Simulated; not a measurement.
Na2Te under changes of volume

One of the cells (32.605 Å³/atom); the others are scaled copies at fixed shape and fractional positions:

```
Te Na
1.0
     0.00000    3.65700    3.65700
     3.65700    0.00000    3.65700
     3.65700    3.65700    0.00000
Te Na
1 2
Direct
  0.00000 0.00000 0.00000
  0.75000 0.75000 0.75000
  0.25000 0.25000 0.25000
```

| Property | Result |
| --- | --- |
| Program | unnamed code |
| Functional | LDA |
| Potentials or basis | built-in PAW |
| Cutoff | 420 eV (not typed: the program's choice for these potentials) |
| k mesh | 6 × 6 × 6 |
| Occupations | fermi-dirac, width 0.05 eV |
| Spin | no spin polarisation |

| volume (Å³/atom) | energy over the lowest point (meV/atom) | pressure (GPa) | gap on the mesh (eV) |
| --- | --- | --- | --- |
| 30.649 | 0.00 | -0.5 | 2.00 |
| 31.301 | 2.84 | -0.9 | 1.94 |
| 31.953 | 7.27 | -1.3 | 1.89 |
| 32.605 | ? | ? | ? |
| 33.257 | 20.29 | -1.9 | 1.79 |
| 33.909 | 28.57 | -2.2 | 1.74 |
| 34.561 | 37.86 | -2.4 | 1.69 |

What does the run at 32.605 Å³/atom give?

Energy over the lowest point 13.15 meV/atom; pressure -1.6 GPa; gap on the mesh 1.83 eV.

Worked out: A Birch-Murnaghan fit of order 3 (a polynomial in V^(-2/3)) to the other rows has its minimum at 29.98 Å³/atom, just outside them, with B0 = V·E''(V) = 23 GPa and B' = 4.3. It gives 13.14 meV/atom at 32.605 Å³/atom, against the run's 13.15, and -dE/dV = -1.6 GPa, against -1.6. A straight line through the other rows of the gap, of slope -2.55 eV per unit of ln V (its deformation potential), gives 1.84 eV, against the run's 1.83.

Energies are extrapolated to zero smearing.

Caveats: spin-orbit coupling is left out, which moves the levels of the heavy elements; the PAW data sets come from PBE, with cores solved anew for the run's functional, which leaves a small shift of forces and pressure.

Run times: 7 timed runs behind this (LDA single point; inputs of 3 atoms) took 1 to 1.4 s of wall time each (median 1.1 s), on 2 threads of Arm Neoverse V1. Launch command: `dft run input.yaml --threads 2 --pin off --max-ram 5632MiB --backend cpu --events-out ev --progress --plain --runs-dir out`. The hosts were shared, so the times are rough. The program was a development build.
